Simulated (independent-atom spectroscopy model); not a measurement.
**LaPO₄: X-ray fluorescence**

Material: LaPO₄, density 5.067 g/cm³ (from a DFT-relaxed cell). Simulated primary fluorescence of a thick homogeneous sample (Sherman equation, xraylib cascade cross sections); no secondary enhancement or detector response. Only a fixed set of main lines is modelled (Kα, Kβ; from Sc Lℓ, Lη, Lα, Lβ1-4,6,15, Lγ1-3; from Gd Mα and Mβ, which are rough), and Siegbahn partners within 80 eV are merged at their weighted mean. Lines under 1 keV or 0.3 % are left out.

Conditions: 30 keV photons, incidence 30°, take-off 60° from the surface.

| energy (keV) | assignment | relative intensity | depth (μm) |
| --- | --- | --- | --- |
| 2.010 | P Kα1,2 | 0.85 | 1.0 |
| 4.121 | La Lℓ | 2.9 | 4.9 |
| 4.529 | La Lη | 1.6 | 6.2 |
| 4.649 | La Lα1,2 | 100.0 | 6.6 |
| 5.042 | La Lβ1 | 74.5 | 8.1 |
| 5.062 | La Lβ4 | 23.1 | 8.2 |
| 5.143 | La Lβ3 | 36.9 | 8.5 |
| 5.212 | La Lβ6 | 1.2 | 8.8 |
| 5.384 | La Lβ2,15 | 23.5 | 9.5 |
| 5.792 | La Lγ1 | 7.6 | 5.0 |
| 6.069 | La Lγ2,3 | 7.1 | 4.2 |

The depth is the 1/e sampling depth of each line in this geometry.

Question: How do the shares of the listed intensity compare with the atomic fractions?

Answer: La: 99.7 % of the intensity, 16.7 % of the atoms; P: 0.3 % of the intensity, 16.7 % of the atoms. Excitation, fluorescence yield and absorption in the matrix differ from line to line. No peak is listed for O (not excited, outside the range or under the cut).
